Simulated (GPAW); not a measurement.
# YSb (Fm-3m) in GPAW: a series of runs

One crystal, YSb, is run at these levels: PBE; tasks: single point.

Everything below comes from runs of GPAW 26.7.0. Logs are shortened: lines on timing, memory, paths and dates and some standing lists are left out, and cuts for length are marked. The log counts tension as positive stress, the text compression.

## (1) The crystal as given

The structure is cubic, space group Fm-3m (No. 225). Conventional cell: a = 6.190 Å, b = 6.190 Å, c = 6.190 Å, α = 90.00°, β = 90.00°, γ = 90.00°. Sb (site symmetry m-3m) is surrounded by 6 Y at 3.10 Å. Around Y (site symmetry m-3m) lie 6 Sb at 3.10 Å.

## (2) Single point, PBE

Input file run.py:

```python
from ase import Atoms
from ase.dft.bandgap import bandgap
from ase.io import write
from ase.units import GPa
from gpaw import GPAW, PW

atoms = Atoms(['Sb', 'Y'],
              cell=[[0.0, 3.095, 3.095],
                    [3.095, 0.0, 3.095],
                    [3.095, 3.095, 0.0]],
              scaled_positions=[[0.0, 0.0, 0.0],
                                [0.5, 0.5, 0.5]],
              pbc=True)

calc = GPAW(mode=PW(600),
            xc='PBE',
            kpts={'size': (8, 8, 8), 'gamma': True},
            occupations={'name': 'methfessel-paxton', 'order': 0, 'width': 0.028999999999999998},
            nbands=24,
            convergence={'density': 1e-05, 'energy': 1e-05},
            maxiter=150,
            txt='gpaw.txt')
atoms.calc = calc
energy = atoms.get_potential_energy()
forces = atoms.get_forces()
stress = atoms.get_stress()
calc.write('gs.gpw')
write('result.traj', atoms)
print(f'Energy: {energy:.6f} eV')
print('Forces (eV/A):')
print(forces.round(4))
print('Stress (GPa):', (stress / GPa).round(3))
print('Fermi level:', round(calc.get_fermi_level(), 4), 'eV')
print(f'Gap: {bandgap(calc)[0]:.4f} eV, direct: {bandgap(calc, direct=True)[0]:.4f} eV')
```

Potentials or basis: GPAW PAW data sets (gpaw-data 1.2.1), pw.

Launch:

```bash
OMP_NUM_THREADS=1 python run.py
```

gpaw.txt:

```text
__  _  _
 | _ |_)|_||  |
 |__||  | ||/\| - 26.7.0

Input parameters:
  mode=PW(ecut=600.0),
  convergence={'density': 1e-05, 'energy': 1e-05},
  kpts=MonkhorstPack(size=(8, 8, 8), gamma=True),
  maxiter=150,
  nbands=24,
  occupations=Occupations(name='methfessel-paxton', order=0, width=0.028999999999999998),
  xc=XC(name='PBE')

Diagonalizing LCAO Hamiltonian
Converting LCAO to pw mode

                Y

       Sb

Atoms  # Å, Bohr magnetons
|   | symbol |        x |        y |        z |    initial magnetic moments |
|---|--------|----------|----------|----------|-----------------------------|
| 0 |     Sb | 0.000000 | 0.000000 | 0.000000 | ( 0.0000,  0.0000,  0.0000) |
| 1 |      Y | 3.095000 | 3.095000 | 3.095000 | ( 0.0000,  0.0000,  0.0000) |

Unit cell  # Å
| periodic |        x |        y |        z |  lengths |    angles |
|----------|----------|----------|----------|----------|-----------|
|      yes | 0.000000 | 3.095000 | 3.095000 | 4.376991 | 60.000000 |
|      yes | 3.095000 | 0.000000 | 3.095000 | 4.376991 | 60.000000 |
|      yes | 3.095000 | 3.095000 | 0.000000 | 4.376991 | 60.000000 |

Number of symmetries: 48
Symmetry operations  # r_c * U_cc + t_c -> r_c
|    | kind |            matrix            |
|----|------|------------------------------|
|  0 |  σ   |  1, 0, 0,  1, 0,-1,  1,-1, 0 |
|  1 |  C2  |  1, 0, 0,  1,-1, 0,  1, 0,-1 |
|  2 |  E   |  1, 0, 0,  0, 1, 0,  0, 0, 1 |
|  3 |  σ   |  1, 0, 0,  0, 0, 1,  0, 1, 0 |
|  4 |  C4  |  1, 0,-1,  1, 0, 0,  1,-1, 0 |
|  5 |  S6  |  1, 0,-1,  1,-1, 0,  1, 0, 0 |
|  6 |  σ   |  1, 0,-1,  0, 1,-1,  0, 0,-1 |
|  7 |  C3  |  1, 0,-1,  0, 0,-1,  0, 1,-1 |
|  8 |  S6  |  1,-1, 0,  1, 0, 0,  1, 0,-1 |
|  9 |  C4  |  1,-1, 0,  1, 0,-1,  1, 0, 0 |
| 10 |  C3  |  1,-1, 0,  0,-1, 1,  0,-1, 0 |
| 11 |  σ   |  1,-1, 0,  0,-1, 0,  0,-1, 1 |
| 12 |  σ   |  0, 1, 0,  1, 0, 0,  0, 0, 1 |
| 13 |  C4  |  0, 1, 0,  0, 1,-1, -1, 1, 0 |
| 14 |  C3  |  0, 1, 0,  0, 0, 1,  1, 0, 0 |
| 15 |  S6  |  0, 1, 0, -1, 1, 0,  0, 1,-1 |
| 16 |  C2  |  0, 1,-1,  1, 0,-1,  0, 0,-1 |
| 17 |  σ   |  0, 1,-1,  0, 1, 0, -1, 1, 0 |
| 18 |  S4  |  0, 1,-1,  0, 0,-1,  1, 0,-1 |
| 19 |  C4  |  0, 1,-1, -1, 1, 0,  0, 1, 0 |
| 20 |  C3  |  0, 0, 1,  1, 0, 0,  0, 1, 0 |
| 21 |  σ   |  0, 0, 1,  0, 1, 0,  1, 0, 0 |
| 22 |  S6  |  0, 0, 1,  0,-1, 1, -1, 0, 1 |
| 23 |  C4  |  0, 0, 1, -1, 0, 1,  0,-1, 1 |
| 24 |  S4  |  0, 0,-1,  1, 0,-1,  0, 1,-1 |
| 25 |  C3  |  0, 0,-1,  0, 1,-1,  1, 0,-1 |
| 26 |  C2  |  0, 0,-1,  0,-1, 0, -1, 0, 0 |
| 27 |  S6  |  0, 0,-1, -1, 0, 0,  0,-1, 0 |
| 28 |  S4  |  0,-1, 1,  1,-1, 0,  0,-1, 0 |
| 29 |  C4  |  0,-1, 1,  0, 0, 1, -1, 0, 1 |
| 30 |  C2  |  0,-1, 1,  0,-1, 0,  1,-1, 0 |
| 31 |  σ   |  0,-1, 1, -1, 0, 1,  0, 0, 1 |
| 32 |  C3  |  0,-1, 0,  1,-1, 0,  0,-1, 1 |
| 33 |  S6  |  0,-1, 0,  0, 0,-1, -1, 0, 0 |
| 34 |  S4  |  0,-1, 0,  0,-1, 1,  1,-1, 0 |
| 35 |  C2  |  0,-1, 0, -1, 0, 0,  0, 0,-1 |
| 36 |  C2  | -1, 1, 0,  0, 1, 0,  0, 1,-1 |
| 37 |  S6  | -1, 1, 0,  0, 1,-1,  0, 1, 0 |
| 38 |  S4  | -1, 1, 0, -1, 0, 1, -1, 0, 0 |
| 39 |  C3  | -1, 1, 0, -1, 0, 0, -1, 0, 1 |
| 40 |  S6  | -1, 0, 1,  0, 0, 1,  0,-1, 1 |
| 41 |  C2  | -1, 0, 1,  0,-1, 1,  0, 0, 1 |
| 42 |  C3  | -1, 0, 1, -1, 1, 0, -1, 0, 0 |
| 43 |  S4  | -1, 0, 1, -1, 0, 0, -1, 1, 0 |
| 44 |  C2  | -1, 0, 0,  0, 0,-1,  0,-1, 0 |
| 45 |  i   | -1, 0, 0,  0,-1, 0,  0, 0,-1 |
| 46 |  σ   | -1, 0, 0, -1, 1, 0, -1, 0, 1 |
| 47 |  C2  | -1, 0, 0, -1, 0, 1, -1, 1, 0 |

BZ-sampling:
  Number of BZ points: 512
  Number of IBZ points: 29

  Monkhorst-Pack size: [8, 8, 8]
  Monkhorst-Pack shift: [0.0625, 0.0625, 0.0625]

K-points  # in reciprocal-cell coordinates
|     |                                coordinates |     weight |
|-----|--------------------------------------------|------------|
|   0 | (  0.00000000,   0.00000000,   0.00000000) | 0.00195312 |
|   1 | (  0.12500000,   0.12500000,   0.00000000) | 0.01171875 |
|   2 | (  0.12500000,   0.12500000,   0.12500000) | 0.01562500 |
|   3 | (  0.25000000,   0.12500000,   0.12500000) | 0.02343750 |
|   4 | (  0.25000000,   0.25000000,   0.00000000) | 0.01171875 |
|   5 | (  0.25000000,   0.25000000,   0.12500000) | 0.04687500 |
|   6 | (  0.25000000,   0.25000000,   0.25000000) | 0.01562500 |
|   7 | (  0.37500000,   0.25000000,  -0.37500000) | 0.04687500 |
|   8 | (  0.37500000,   0.25000000,   0.12500000) | 0.04687500 |
|   9 | (  0.37500000,   0.25000000,   0.25000000) | 0.04687500 |
| ... |                                            |            |
|  28 | (  0.50000000,   0.50000000,   0.50000000) | 0.00781250 |

Plane wave coefficients: 2006
Cutoff: 600.0 eV

Spin-components: 1 (collinear spins)
Bands:           24
Projectors:      12
Spin-degeneracy: 2
Datatype:        complex128

Parallelization:
  kpt:    1
  domain: 1
  band:   1

Density:
  Valence electrons: 26.0
  Components: 1
  Grid points: [25 25 25]
  Charge: 0.0  # |e|

Potential:
  Grid points: [25 25 25]

species:
  Sb:
    name:    Antimony
    Z:       51.0
    valence: 15
    core:    36
    charge:  0.0  # [|e|]
    compensation charges:
      type: gauss
      rc: 0.36  # [Å]
      lmax: 2
    cutoffs:
      filter: 2.23  # [Å]
      core: 2.23  # [Å]
    projectors
    | kind |    occ | energy [eV] | rcut [Å] |
    |------|--------|-------------|----------|
    |   5s |  2.000 |     -12.815 |    1.154 |
    |   5p |  3.000 |      -4.830 |    1.233 |
    |   4d | 10.000 |     -33.514 |    1.196 |
    |    s |        |      14.396 |    1.154 |
    |    p |        |      22.381 |    1.233 |
    |    d |        |      -6.303 |    1.196 |

    Using partial waves for Sb as LCAO basis

  Y:
    name:    Yttrium
    Z:       39.0
    valence: 11
    core:    28
    charge:  0.0  # [|e|]
    compensation charges:
      type: gauss
      rc: 0.40  # [Å]
      lmax: 2
    cutoffs:
      filter: 2.39  # [Å]
      core: 1.70  # [Å]
    projectors
    | kind |    occ | energy [eV] | rcut [Å] |
    |------|--------|-------------|----------|
    |   4s |  2.000 |     -47.973 |    1.328 |
    |   5s |  2.000 |      -4.101 |    1.328 |
    |   4p |  6.000 |     -27.921 |    1.318 |
    |   5p |  0.000 |      -1.441 |    1.318 |
    |   4d |  1.000 |      -2.517 |    1.286 |
    |    d |        |      24.695 |    1.286 |

    Using partial waves for Y as LCAO basis

Reference energy: -268372.942181  # eV

eigensolver:
  PPCG
  Converge bands: occupied
  niter=2

density mixing:
  MSR1-Mixer
  Pratt-step length: 0.05
  Maximum mixing coefficient: 0.75
  Old densities: 10
  SVD Regularization: 0.005
  Good broyden scale: 1.0
  Trust region scale: 1.0
  Backstep threshold: 4.0
  History deletion threshold: 6.0
  Fourier metric: weight=20.0, sigma=0.015

occupation numbers:
  Methfessel-Paxton:
    width: 0.0290  # eV
    order: 0

poisson solver:
  ecut: 4800.0  # eV

xc functional:
  name: PBE with 2 nearest neighbor stencil

convergence criteria:
- Maximum integral of absolute [dens]ity change: 1e-05 electrons / valence electron
- Maximum [total energy] change in last 3 cyles: 1e-05 eV / valence electron
- Maximum integral of absolute [eigenst]ate change: 4e-08 eV^2 / valence electron
maximum number of iterations: 150

SCF iterations
|iter     | |      energy | eigst |  dens |
|---------|-|-------------|-------|-------|
|iter:   1| |  -11.629777 | +0.09 |       |
|iter:   2| |  -11.595780 | -2.34 | -1.33 |
|iter:   3| |  -11.482302 | -2.26 | -1.37 |
|iter:   4| |  -11.490785 | -3.31 | -1.89 |
|iter:   5| |  -11.492914 | -3.83 | -2.29 |
|iter:   6| |  -11.492939 | -5.35 | -3.17 |
|iter:   7| |  -11.492942c| -6.30 | -3.86 |
|iter:   8| |  -11.492942c| -7.83c| -4.72 |
|iter:   9| |  -11.492942c| -7.88c| -5.24c|

Converged in 9 steps
Energy contributions relative to reference atoms: (reference = -268372.942181)

Energy contributions:
  Kinetic:           1.323241
  Coulomb:          -2.070076
  Zero:              0.022994
  External:          0.000000
  Xc:              -10.768908
  Entropy:          -0.000383
  Spinorbit:         0.000000
  ----------------------------
  Free energy:     -11.493134
  Extrapolated:    -11.492942

dipole moment: (-22.375320, -22.375320, -22.375320)  # |e|*Ang

Fermi level: 6.786
Eigenvalues  # (at kpt = [0.000, 0.000, 0.000])
| band index |      eig [eV] | occ [0-2] |
|------------|---------------|-----------|
|          0 |       -36.093 |     2.000 |
|        ... |               |           |
|          2 |       -21.172 |     2.000 |
|          3 |       -21.146 |     2.000 |
|          4 |       -21.146 |     2.000 |
|          5 |       -21.146 |     2.000 |
|          6 |       -16.069 |     2.000 |
|          7 |       -16.069 |     2.000 |
[... 8 lines left out ...]
|         16 |         8.508 |     0.000 |
|         17 |         8.508 |     0.000 |
|        ... |               |           |
|         23 |        18.463 |     0.000 |

No gap
No difference between direct/indirect transitions

Forces  # eV/Ang
|        x |        y |        z |
|----------|----------|----------|
|  0.00000 |  0.00000 |  0.00000 |  # Sb   0
| -0.00000 | -0.00000 | -0.00000 |  # Y    1

Stress tensor  # eV/Ang^3
|         x |         y |         z |
|-----------|-----------|-----------|
| -0.001468 |  0.000000 |  0.000000 |
|  0.000000 | -0.001468 | -0.000000 |
|  0.000000 | -0.000000 | -0.001468 |

# Writing to gs.gpw (mode='')
```

Run time: 23 s. Hardware: 1 thread of Arm Neoverse V1, shared host; peak memory 0.18 GiB.

What came out:

| Property | Result |
| --- | --- |
| Free energy | -11.4931 eV |
| Pressure | 0.2 GPa |
| Band gap on the k mesh | none (metal or under the smearing width) |

Levels at points of the mesh, in eV from the Fermi level:
```csv
k point,band 9,band 10,band 11,band 12,band 13,band 14,band 15,band 16,band 17,band 18
"(0.00, 0.00, 0.00)",-22.86,-9.80,0.75,0.75,0.75,1.14,1.14,1.14,1.72,1.72
"(0.50, 0.50, 0.00)",-22.89,-8.64,-2.87,-0.72,-0.72,-0.39,2.54,2.94,3.59,3.59
"(0.50, 0.50, 0.50)",-22.85,-8.35,-4.15,-1.75,-1.75,2.93,2.93,3.18,3.40,6.11
```

Spin-orbit coupling is left out, which matters for the levels of Sb.

## (3) Single point, PBE

Input file run.py:

```python
from ase.dft.bandgap import bandgap
from ase.io import read, write
from ase.units import GPa
from gpaw import GPAW, PW

atoms = read('YSb.xyz')

calc = GPAW(mode=PW(600),
            xc='PBE',
            kpts={'size': (8, 8, 8), 'gamma': True},
            occupations={'name': 'methfessel-paxton', 'order': 0, 'width': 0.03},
            nbands=24,
            convergence={'density': 1e-05, 'energy': 1e-05},
            maxiter=150,
            txt='gpaw.txt')
atoms.calc = calc
energy = atoms.get_potential_energy()
forces = atoms.get_forces()
stress = atoms.get_stress()
calc.write('gs.gpw')
write('result.traj', atoms)
print(f'Energy: {energy:.6f} eV')
print('Forces (eV/A):')
print(forces.round(4))
print('Stress (GPa):', (stress / GPa).round(3))
print('Fermi level:', round(calc.get_fermi_level(), 4), 'eV')
print(f'Gap: {bandgap(calc)[0]:.4f} eV, direct: {bandgap(calc, direct=True)[0]:.4f} eV')
```

Input file YSb.xyz:

```xyz
2
Lattice="0.0000000000 3.0950000000 3.0950000000 3.0950000000 0.0000000000 3.0950000000 3.0950000000 3.0950000000 0.0000000000" Properties=species:S:1:pos:R:3 pbc="T T T"
Sb     0.0000000000      0.0000000000      0.0000000000
Y      3.0950000000      3.0950000000      3.0950000000
```

Potentials or basis: GPAW PAW data sets (gpaw-data 1.2.1), pw.

Launch:

```bash
OMP_NUM_THREADS=1 python run.py
```

Run time: 22 s. Hardware: 1 thread of Arm Neoverse V1, shared host; peak memory 0.18 GiB.

It converged, with:

| Property | Result |
| --- | --- |
| Free energy | -11.4931 eV |
| Pressure | 0.2 GPa |
| Band gap on the k mesh | none (metal or under the smearing width) |

Levels at points of the mesh, in eV from the Fermi level:
```tsv
k point	band 11	band 12	band 13	band 14	band 15	band 16
(0.00, 0.00, 0.00)	0.75	0.75	0.75	1.14	1.14	1.14
(0.50, 0.50, 0.00)	-2.87	-0.72	-0.72	-0.39	2.54	2.94
(0.50, 0.50, 0.50)	-4.15	-1.75	-1.75	2.93	2.93	3.18
```

The run has no spin-orbit coupling, so splittings on Sb are missing.
